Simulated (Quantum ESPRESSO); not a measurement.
# Au (Fm-3m) in Quantum ESPRESSO: further runs, part 4 of 5

Quantum ESPRESSO 7.5. The steps go on from the part before.

### 5 Phonons, LDA

The input, pw.in:

```
&CONTROL
  calculation = 'scf'
  prefix = 'pwscf'
  outdir = './tmp'
  pseudo_dir = './pseudo'
  tprnfor = .true.
  tstress = .true.
  disk_io = 'low'
/
&SYSTEM
  ibrav = 0
  nat = 1
  ntyp = 1
  ecutwfc = 45
  ecutrho = 360
  nbnd = 11
  occupations = 'smearing'
  smearing = 'mv'
  degauss = 0.01469973
/
&ELECTRONS
  conv_thr = 2d-10
  electron_maxstep = 120
  mixing_beta = 0.5
/
ATOMIC_SPECIES
Au   196.9666 au_lda_v1.uspp.F.UPF
CELL_PARAMETERS angstrom
   0.0000000000    2.0350000000    2.0350000000
   2.0350000000    0.0000000000    2.0350000000
   2.0350000000    2.0350000000    0.0000000000
ATOMIC_POSITIONS angstrom
Au     0.0000000000    0.0000000000    0.0000000000
K_POINTS automatic
11 11 11 0 0 0
```

The input, relax.in:

```
&CONTROL
  calculation = 'vc-relax'
  prefix = 'pwscf'
  outdir = './tmp'
  pseudo_dir = './pseudo'
  tprnfor = .true.
  tstress = .true.
  disk_io = 'low'
  nstep = 40
  forc_conv_thr = 0.0001
  etot_conv_thr = 1d-06
/
&SYSTEM
  ibrav = 0
  nat = 1
  ntyp = 1
  ecutwfc = 45
  ecutrho = 360
  nbnd = 11
  occupations = 'smearing'
  smearing = 'mv'
  degauss = 0.01469973
/
&ELECTRONS
  conv_thr = 2d-10
  electron_maxstep = 120
  mixing_beta = 0.5
/
&IONS
  ion_dynamics = 'bfgs'
/
&CELL
  cell_dynamics = 'bfgs'
  press = 0
  press_conv_thr = 0.2
/
ATOMIC_SPECIES
Au   196.9666 au_lda_v1.uspp.F.UPF
CELL_PARAMETERS angstrom
   0.0000000000    2.0350000000    2.0350000000
   2.0350000000    0.0000000000    2.0350000000
   2.0350000000    2.0350000000    0.0000000000
ATOMIC_POSITIONS angstrom
Au     0.0000000000    0.0000000000    0.0000000000
K_POINTS automatic
11 11 11 0 0 0
```

The input, scf2.in:

```
&CONTROL
  calculation = 'scf'
  prefix = 'pwscf'
  outdir = './tmp'
  pseudo_dir = './pseudo'
  tprnfor = .true.
  tstress = .true.
  disk_io = 'low'
/
&SYSTEM
  ibrav = 0
  nat = 1
  ntyp = 1
  ecutwfc = 45
  ecutrho = 360
  nbnd = 11
  occupations = 'smearing'
  smearing = 'mv'
  degauss = 0.01469973
/
&ELECTRONS
  conv_thr = 1d-13
  electron_maxstep = 120
  mixing_beta = 0.5
  startingpot = 'file'
  startingwfc = 'file'
/
ATOMIC_SPECIES
Au   196.9666 au_lda_v1.uspp.F.UPF
CELL_PARAMETERS angstrom
   0.0000000000    2.0221362296    2.0221362296
   2.0221362296    0.0000000000    2.0221362296
   2.0221362296    2.0221362296    0.0000000000
ATOMIC_POSITIONS angstrom
Au     0.0000000000    0.0000000000    0.0000000000
K_POINTS automatic
11 11 11 0 0 0
```

The input, ph.in:

```
phonons of Au
&INPUTPH
  prefix = 'pwscf'
  outdir = './tmp'
  tr2_ph = 1d-18
  fildyn = 'dyn'
  niter_ph = 90
  alpha_mix(1) = 0.4
/
0.5303300859 0.5303300859 0.0000000000
```

Potentials or basis: GBRV 1.5 LDA.

Started as:

```
$ OMP_NUM_THREADS=1 pw.x -in pw.in > pw.out
$ OMP_NUM_THREADS=1 pw.x -in relax.in > relax.out
$ OMP_NUM_THREADS=1 pw.x -in scf2.in > scf2.out
$ OMP_NUM_THREADS=1 ph.x -in ph.in > ph.out
```

pw.out:

```text
This program is part of the open-source Quantum ESPRESSO suite
     for quantum simulation of materials; please cite
[... 9 lines left out ...]
     --------------------
     sticks:   dense  smooth     PW     G-vecs:    dense   smooth      PW
     Sum         745     367    121                13323     4645     893

     Using Slab Decomposition

     bravais-lattice index     =            0
     lattice parameter (alat)  =       5.4385  a.u.
     unit-cell volume          =     113.7417 (a.u.)^3
     number of atoms/cell      =            1
     number of atomic types    =            1
     number of electrons       =        11.00
     number of Kohn-Sham states=           11
     kinetic-energy cutoff     =      45.0000  Ry
     charge density cutoff     =     360.0000  Ry
     scf convergence threshold =      2.0E-10
     mixing beta               =       0.5000
     number of iterations used =            8  plain     mixing
     Exchange-correlation= SLA  PZ   NOGX NOGC
                           (   1   1   0   0   0   0   0)

     celldm(1)=   5.438489  celldm(2)=   0.000000  celldm(3)=   0.000000
     celldm(4)=   0.000000  celldm(5)=   0.000000  celldm(6)=   0.000000

     crystal axes: (cart. coord. in units of alat)
               a(1) = (   0.000000   0.707107   0.707107 )
               a(2) = (   0.707107   0.000000   0.707107 )
               a(3) = (   0.707107   0.707107   0.000000 )

     reciprocal axes: (cart. coord. in units 2 pi/alat)
               b(1) = ( -0.707107  0.707107  0.707107 )
               b(2) = (  0.707107 -0.707107  0.707107 )
               b(3) = (  0.707107  0.707107 -0.707107 )

     PseudoPot. # 1 for Au read from file:
     au_lda_v1.uspp.F.UPF
     Pseudo is Ultrasoft + core correction, Zval = 11.0
     Generated by new atomic code, or converted to UPF format
     Using radial grid of  985 points,  7 beta functions with:
                l(1) =   0
                l(2) =   0
                l(3) =   1
                l(4) =   1
                l(5) =   2
                l(6) =   2
                l(7) =   3
     Q(r) pseudized with  6 coefficients,  rinner =    1.900   1.900   1.900
                                                       1.900   1.900   1.900
                                                       1.900

     atomic species   valence    mass     pseudopotential
     Au               11.00   196.96660     Au( 1.00)

     48 Sym. Ops., with inversion, found

   Cartesian axes

     site n.     atom                  positions (alat units)
         1        Au     tau(   1) = (   0.0000000   0.0000000   0.0000000  )

     number of k points=    56  Marzari-Vanderbilt smearing, width (Ry)=  0.0147
                       cart. coord. in units 2pi/alat
        k(    1) = (   0.0000000   0.0000000   0.0000000), wk =   0.0015026
        k(    2) = (   0.0642824   0.0642824  -0.0642824), wk =   0.0120210
        k(    3) = (   0.1285649   0.1285649  -0.1285649), wk =   0.0120210
        k(    4) = (   0.1928473   0.1928473  -0.1928473), wk =   0.0120210
        k(    5) = (   0.2571297   0.2571297  -0.2571297), wk =   0.0120210
        k(    6) = (   0.3214122   0.3214122  -0.3214122), wk =   0.0120210
[... 48 lines left out ...]
        k(   55) = (  -0.0642824  -0.4499770   0.7071068), wk =   0.0360631
        k(   56) = (   0.0000000  -0.3856946   0.6428243), wk =   0.0360631

     Dense  grid:    13323 G-vectors     FFT dimensions: (  36,  36,  36)

     Smooth grid:     4645 G-vectors     FFT dimensions: (  24,  24,  24)

     Initial potential from superposition of free atoms

     starting charge      10.9999, renormalised to      11.0000
     Starting wfcs are    9 randomized atomic wfcs +    2 random wfcs

     Self-consistent Calculation

     iteration #  1     ecut=    45.00 Ry     beta= 0.50
     Davidson diagonalization with overlap
     ethr =  1.00E-02,  avg # of iterations =  5.2

     Threshold (ethr) on eigenvalues was too large:
     Diagonalizing with lowered threshold

     Davidson diagonalization with overlap
     ethr =  6.73E-04,  avg # of iterations =  1.2

     total energy              =    -114.89725859 Ry
     estimated scf accuracy    <       0.07304478 Ry

     iteration #  2     ecut=    45.00 Ry     beta= 0.50
     Davidson diagonalization with overlap
     ethr =  6.64E-04,  avg # of iterations =  2.2
[... 4 lines left out ...]
     iteration #  3     ecut=    45.00 Ry     beta= 0.50
     Davidson diagonalization with overlap
     ethr =  4.97E-05,  avg # of iterations =  4.4

     total energy              =    -114.91763205 Ry
     estimated scf accuracy    <       0.00030182 Ry

     iteration #  4     ecut=    45.00 Ry     beta= 0.50
     Davidson diagonalization with overlap
     c_bands:  1 eigenvalues not converged
     ethr =  2.74E-06,  avg # of iterations =  8.0

     total energy              =    -114.91766486 Ry
     estimated scf accuracy    <       0.00001917 Ry

     iteration #  5     ecut=    45.00 Ry     beta= 0.50
     Davidson diagonalization with overlap
     ethr =  1.74E-07,  avg # of iterations =  2.1

     total energy              =    -114.91766886 Ry
     estimated scf accuracy    <       0.00000008 Ry
[... 12 lines left out ...]
     total energy              =    -114.91766900 Ry
     estimated scf accuracy    <          2.3E-09 Ry

     iteration #  8     ecut=    45.00 Ry     beta= 0.50
     Davidson diagonalization with overlap
     ethr =  2.11E-11,  avg # of iterations =  2.0

     End of self-consistent calculation

          k = 0.0000 0.0000 0.0000 (   561 PWs)   bands (ev):

     5.4335  10.7461  10.7461  10.7461  12.3065  12.3065  30.0873  34.1100
    34.1100  34.1100  36.9541

          k = 0.0643 0.0643-0.0643 (   573 PWs)   bands (ev):

     5.7219  10.6536  10.8431  10.8431  12.2649  12.2649  30.4150  32.4722
    34.4508  34.4508  36.9517
[... 263 lines left out ...]
     9.2210   9.5251  11.0880  12.5020  13.7664  18.7819  21.4392  23.5356
    25.4066  36.8590  36.8761

          k = 0.0000-0.3857 0.6428 (   589 PWs)   bands (ev):

     9.4381   9.9686  10.5569  12.1870  13.7628  19.6546  21.4026  22.3843
    25.6080  36.7447  36.9514

     the Fermi energy is    15.4834 ev

!    total energy              =    -114.91766900 Ry
     estimated scf accuracy    <          2.1E-12 Ry
     smearing contrib. (-TS)   =       0.00003009 Ry
     internal energy E=F+TS    =    -114.91769909 Ry

     The total energy is F=E-TS. E is the sum of the following terms:
     one-electron contribution =      11.07501747 Ry
     hartree contribution      =       8.25930998 Ry
     xc contribution           =     -62.12162174 Ry
     ewald contribution        =     -72.13040479 Ry

     convergence has been achieved in   8 iterations

     Forces acting on atoms (cartesian axes, Ry/au):

     atom    1 type  1   force =     0.00000000    0.00000000    0.00000000

     Total force =     0.000000     Total SCF correction =     0.000000

     Computing stress (Cartesian axis) and pressure

          total   stress  (Ry/bohr**3)                   (kbar)     P=      -35.27
  -0.00023975   0.00000000   0.00000000          -35.27        0.00        0.00
   0.00000000  -0.00023975  -0.00000000            0.00      -35.27       -0.00
   0.00000000  -0.00000000  -0.00023975            0.00       -0.00      -35.27

=------------------------------------------------------------------------------=
   JOB DONE.
=------------------------------------------------------------------------------=
```

It took 6.6 min on 1 thread of Arm Neoverse V1, shared host; peak memory 0.12 GiB.

What came out:

```yaml
Free_energy: -1563.5378 eV
Relaxed_volume: 16.54 Å³/atom
Relaxed_cell: a = 2.860 Å, b = 2.860 Å, c = 2.860 Å, α = 60.00°, β = 60.00°, γ = 60.00°
Space_group_after_relaxing_to_0.05_Å: Fm-3m (No. 225)
Pressure_after_relaxing: 0.0 GPa
Band_gap_on_the_k_mesh: none (metal or under the smearing width)
Highest_phonon_frequency_at_the_q_point_run: 139 cm⁻¹
```

The path:
| step | energy change (eV) | largest force (eV/Å) | pressure (GPa) | volume (Å³) |
| --- | --- | --- | --- | --- |
| 1 | 0.0000 | 0.0000 | -3.53 | 16.85 |
| 2 | -0.0034 | 0.0000 | -0.18 | 16.55 |
| 3 | -0.0034 | 0.0000 | 0.02 | 16.54 |

Final structure:
```xyz
1
Lattice="0.0000 2.0221 2.0221 2.0221 0.0000 2.0221 2.0221 2.0221 0.0000" Properties=species:S:1:pos:R:3 pbc="T T T"
Au    0.0000    0.0000    0.0000
```

Phonon frequencies in cm⁻¹ (negative: imaginary):
```tsv
q point	frequencies
(0.375, 0.375, 0.750)	80 115 139
```

Phonon modes at q = (0.375, 0.375, 0.750) in reciprocal lattice units:
```csv
mode,symmetry,cm⁻¹
1,B_1,80
2,A_1,115
3,B_2,139
```

Caveat: the q point doesn't lie on the k mesh, which can shift a metal's frequencies strongly unless the mesh is converged.

(Continued in part 5 of 5.)
